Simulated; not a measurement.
**Calculation log, CsH (Pm-3m) (phonons)**

Level of theory: PBEsol, PAW on the program's default frozen-core files (fitted under PBE), scalar-relativistic.

Cell and atoms were relaxed beforehand by PAW with this functional.

The structure is one entry of a database and needn't be the stable phase.

Command:

```sh
dft run input.yaml --threads 1 --pin off --max-ram 3072MiB --backend cpu --events-out ev --progress --plain --runs-dir out
```

input.yaml:

```yaml
crystal:
  lattice:
    - [3.72466009651, 0.0, 0.0]
    - [0.0, 3.72466009651, 0.0]
    - [0.0, 0.0, 3.72466009651]
  atoms:
    - { symbol: Cs, position: [0.0, 0.0, 0.0] }
    - { symbol: H, position: [0.5, 0.5, 0.5] }
kpoints:
  mp_grid: { grid: [6, 6, 6] }
scf:
  occupations: { method: fixed }
hamiltonian:
  xc: pbesol
  pseudopotentials: { kind: paw }
phonons:
  qmesh: [2, 2, 2]
  qpath:
    path:
      - [0.0, 0.0, 0.0]
      - [0.0, 0.5, 0.0]
      - [0.5, 0.5, 0.0]
      - [0.0, 0.0, 0.0]
      - [0.5, 0.5, 0.5]
      - [0.0, 0.5, 0.0]
      - [0.5, 0.5, 0.5]
      - [0.5, 0.5, 0.0]
    npoints: 6
  temperatures: { t_min: 0, t_max: 1000, t_step: 100 }
```

Output (shortened where marked):

```
Warning: RAYON_NUM_THREADS=1 ignored (pool sized by the plan → 1); use --threads N
Engine: dft, aarch64-unknown-linux-gnu
Pseudopotentials: kind: paw
Pseudopotential: Cs, paw, valence charge 9, recommended cutoff 420 eV (normal), Cs.paw
Pseudopotential: H, paw, valence charge 1, recommended cutoff 420 eV (normal), H.paw
Functional definition: PBEsol
  exchange = pbesol_x
  correlation = pbesol_c
Crystal: 4 atoms, lattice volume = 103.345 Å³
Basis set: ecut = 420 eV, 2045 PW (Γ), FFT grids on a1, a2, a2+a3, exchange–correlation on 50×72×72 points (8 copies of the dense FFT grid, shifted against one another)
Bands: 14, of which v1, the nominal top of the filled ones, is band 10 counted from 1 (9 counted from 0)
Symmetry: 32 space group operations
k-points: 24 of 108
Non-local potential: Cs, projectors of the file, l = 0: 3, l = 1: 2, l = 2: 2, l = 3: 2
Non-local potential: H, projectors of the file, l = 0: 2, l = 1: 1
PAW form: soft (Blöchl's): semilocal exchange-correlation on the pseudo side does not see the compensation charge
[... 170 lines left out ...]
  symmetry images taken by strict's conditions (phonons.symmetry_images: auto; settled by no image being taken that strict refuses)
  supercell 2 (2 cells, vectors [1, 0, 0], [0, 1, 0], [0, 0, 2] in multiples of the cell's): 2 displaced members by 0.0025 Å; free energy -11203.538590 eV; taken off its force constants: by the sum rule 1.6e-4, by the ...
  symmetry images taken by strict's conditions (phonons.symmetry_images: auto; settled by no image being taken that strict refuses)
  supercell 3 (2 cells, vectors [0, 1, -1], [-1, 1, 0], [0, 0, 2] in multiples of the cell's): 2 displaced members by 0.0025 Å; free energy -11203.538590 eV; taken off its force constants: by the sum rule 1.2e-4, by the ...
  symmetry images taken by strict's conditions (phonons.symmetry_images: auto; settled by no image being taken that strict refuses)
  q = [0.0000, 0.0000, 0.0000] (star 1, supercell 1; hermiticity 0.00e0, symmetrization 1.46e-6): -0.00 -0.00 0.00 363.37 363.37 363.37
  q = [0.0000, 0.0000, -0.5000] (star 3, supercell 2; hermiticity 1.91e-16, symmetrization 7.13e-17): 26.28 26.28 90.08 439.11 439.11 692.56
  q = [0.0000, -0.5000, -0.5000] (star 3, supercell 1; hermiticity 1.78e-16, symmetrization 9.93e-16): 20.76 79.51 79.51 349.92 465.64 465.64
  q = [-0.5000, -0.5000, -0.5000] (star 1, supercell 3; hermiticity 1.68e-16, symmetrization 8.58e-16): 73.19 73.19 73.19 533.78 533.78 533.78
  joined force constants: q→R imaginary residual 7.29e-19
  density of states and harmonic sums: on the 18×18×18 q-mesh, interpolated from the force constants of a 2×2×2 supercell (with the dipole–dipole term)
  largest difference from the sums on the solved wave vectors: F 5.91e-2 eV, S 9.19e-5 and C_V 3.17e-5 eV/K
```

The run converged.

**Zone-centre phonons**

Harmonic phonons of a crystal by Kohn-Sham DFT at the given cell, standard atomic masses, acoustic sum rule imposed; negative wavenumbers are unstable modes; optical zone-centre levels upwards with Mulliken labels, activity, and the element with most of the kinetic energy.

```json
{"Point group": "m-3m"}
```

| number | phonon wavenumber (cm⁻¹) | label | infrared | raman | lead element |
| --- | --- | --- | --- | --- | --- |
| 1 | 363.4 | T1u | yes | no | H |

Phonons on the q mesh:

One row a degenerate set, branches counted upwards.

```json
{
  "Unstable phonons": "no"
}
```

```tsv
point	q a (r.l.u.)	q b (r.l.u.)	q c (r.l.u.)	branch	phonon wavenumber (cm⁻¹)	degeneracy
Gamma	0	0	0	4	363.4	3
X	0.5	0	0	1	26.3	2
X	0.5	0	0	3	90.1	1
X	0.5	0	0	4	439.1	2
X	0.5	0	0	6	692.6	1
M	0.5	0.5	0	1	20.8	1
M	0.5	0.5	0	2	79.5	2
M	0.5	0.5	0	4	349.9	1
M	0.5	0.5	0	5	465.6	2
R	0.5	0.5	0.5	1	73.2	3
R	0.5	0.5	0.5	4	533.8	3
```

Field response:

Linear response of an insulating crystal by Kohn-Sham DFT to a field and to zone-centre displacements, local fields included; Born charges neutralised; LO modes for wave vectors along x and z; Cartesian axes as in the input.

| Quantity | Value |
| --- | --- |
| Dielectric electronic (x, y, z) | 3.942, 3.942, 3.942 |
| Highest phonon with field along x | 676.6 cm⁻¹ |
| Highest phonon with field along z | 676.6 cm⁻¹ |
| Highest phonon without field | 363.4 cm⁻¹ |

| atom | born charge xx (e) | born charge yy (e) | born charge zz (e) |
| --- | --- | --- | --- |
| Cs1 | 1.161 | 1.161 | 1.161 |
| H2 | -1.161 | -1.161 | -1.161 |

Caveats: frozen-core PAW files fitted under PBE, their cores solved anew for the functional of the run; a very soft zone-boundary mode, near an instability or sensitive to the mesh; no LO-TO term at the zone centre.

Time and hardware: 40 s on 1 thread of Arm Neoverse V2, with other jobs on the host, peak memory 0.38 GiB.
